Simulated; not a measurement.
## LuPO4, one structure, two calculations

Cell: a structure deposited in the COD (listed for 1173 K) whose atoms were relaxed with PBE, the cell held.

Space group I4_1/amd:1 (No. 141); a = 6.8249, c = 5.9932 Å.

| site | Wyckoff | site symmetry | x | y | z |
| --- | --- | --- | --- | --- | --- |
| Lu | 4a | -4m2 | 0.0000 | 0.5000 | 0.2500 |
| P | 4b | -4m2 | 0.0000 | 0.0000 | 0.5000 |
| O | 16h | .m. | 0.0000 | 0.1769 | 0.3372 |

One atom of each set is listed; the run and its k-mesh use a cell of 12 atoms with edges of 5.68, 5.68, 5.68 Å.

First run. The numbers come from a DFT calculation (PBE, plane waves and PAW, scalar-relativistic, 420 eV cutoff, Γ-centred 5×5×5 k-points, Fermi–Dirac smearing 0.02 eV).

| site | V_zz (10²¹ V/m²) | η |
| --- | --- | --- |
| Lu | -3.82 | 0.00 |
| P | -0.64 | 0.00 |
| O | 9.35 | 0.21 |

Second run. The same atoms and settings, except that spin–orbit coupling is included (fully relativistic PAW files).

Task: What does the second run give?

Result: 

| site | V_zz | η | change of V_zz |
| --- | --- | --- | --- |
| Lu | -3.93 | 0.00 | -0.11 |
| P | -0.64 | 0.00 | 0.00 |
| O | 9.35 | 0.22 | 0.00 |

The largest change of V_zz is on Lu, from -3.82 to -3.93. In per cent, |V_zz| changes by +3 on Lu, -1 on P, 0 on O (all sites that start above 0.5).

Timing: of two timed runs behind this (inputs of 12 atoms), the shorter took 51 s of wall time and the longer 3.1 min, on one thread of Arm Neoverse V1. Launch command: `dft run input.yaml --threads 1 --pin off --max-ram 2560MiB --backend cpu --events-out ev --progress --plain --runs-dir out`. The hosts were shared, and the program was a development build.
